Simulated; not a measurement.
The system is CaS (Oldhamite).

```xyz
2
Lattice="0.0000 2.8430 2.8430 2.8430 0.0000 2.8430 2.8430 2.8430 0.0000" Properties=species:S:1:pos:R:3 pbc="T T T"
Ca    0.0000    0.0000    0.0000
S     2.8430    2.8430    2.8430
```

Base run:

```yaml
Program: an electronic-structure code
Functional: PBE0
Potentials_or_basis: all-electron PAW datasets made for the crystal
Cutoff: 270 eV (chosen from the basis error)
k_mesh: 6 × 6 × 6
Occupations: fermi-dirac, width 0.05 eV
Spin: no spin polarisation
```

Its results: band gap on the k mesh 4.10 eV, indirect (least direct gap 5.03 eV); pressure 0.3 GPa.

Q: The run is repeated on the same cell with these changes: functional from PBE0 to PBEsol; cutoff from 270 eV (chosen from the basis error) to 240 eV (chosen from the basis error). What comes out?

A: Band gap on the k mesh 2.23 eV, indirect (least direct gap 3.05 eV); pressure -1.6 GPa.

PBE0 gives the wider gap, since exact exchange removes part of the self-interaction.

A k mesh can miss the band edges.

Wall-clock times with 2 atoms in the input: PBEsol single point, 3.7 s on 2 threads of AMD EPYC 7R43 (Zen 3); PBE0 single point, 67 s on one thread of Arm Neoverse V2. This isn't a like-for-like benchmark. The hosts were shared, so the times are rough. The program was a development build.
